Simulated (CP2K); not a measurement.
Runs of CP2K 2026.2 on AlPt. The structure is cubic, space group Pm-3m (No. 221). Conventional cell: a = 3.092 Å, b = 3.092 Å, c = 3.092 Å, α = 90.00°, β = 90.00°, γ = 90.00°. Around Pt (site symmetry m-3m) lie 8 Al at 2.68 Å. Al (site symmetry m-3m) has 8 Pt at 2.68 Å as nearest neighbours. Measurements of this composition are mostly on another form, of space group No. 198.

```tsv
potentials or basis	gap on the mesh (eV)	pressure (GPa)
POTENTIAL_UZH Pt GTH-SCAN-q18, Al GTH-SCAN-q3; DZVP-MOLOPT-SR-GTH basis	none	(a)
GTH_POTENTIALS Pt GTH-PADE-q18, Al GTH-PADE-q3; DZVP-MOLOPT-SR-GTH basis	none	-28.8
GTH_POTENTIALS Pt GTH-PBE-q18, Al GTH-PBE-q3; DZVP-MOLOPT-SR-GTH basis	none	-0.6
POTENTIAL_UZH Pt GTH-PBE0-q18, Al GTH-PBE0-q3; DZVP-MOLOPT-SR-GTH basis	none	-1.5
GTH_POTENTIALS Pt GTH-PBE-q18, Al GTH-BLYP-q3; DZVP-MOLOPT-SR-GTH basis	none	-0.7
```

Alike in all rows: task single point; level PBE; no spin polarisation; cell as given; k mesh 9 × 9 × 9; smearing fermi-dirac 0.05 eV.

Fill in the values left out.

(a) -1.4.

Caveats: the basis of atomic orbitals isn't converged, which shifts pressures, moduli and gaps; the potentials were made for another functional, which shifts forces and pressure (some runs); the pressure on the cell as given is tens of GPa (some runs).

A k mesh can miss the band edges, and the runs leave out spin-orbit coupling on Pt.

A gap of «none» marks a metal or a gap under the smearing width.

Timing: 5 timed runs behind this (PBE single point; inputs of 2 atoms) needed 20 to 23 s of wall time each (median 20 s), on one thread of Arm Neoverse V2. Launch command: `OMP_NUM_THREADS=1 cp2k.psmp -i alpt_scf.inp -o alpt_scf.out`. The hosts were shared with other jobs, which can slow a run.
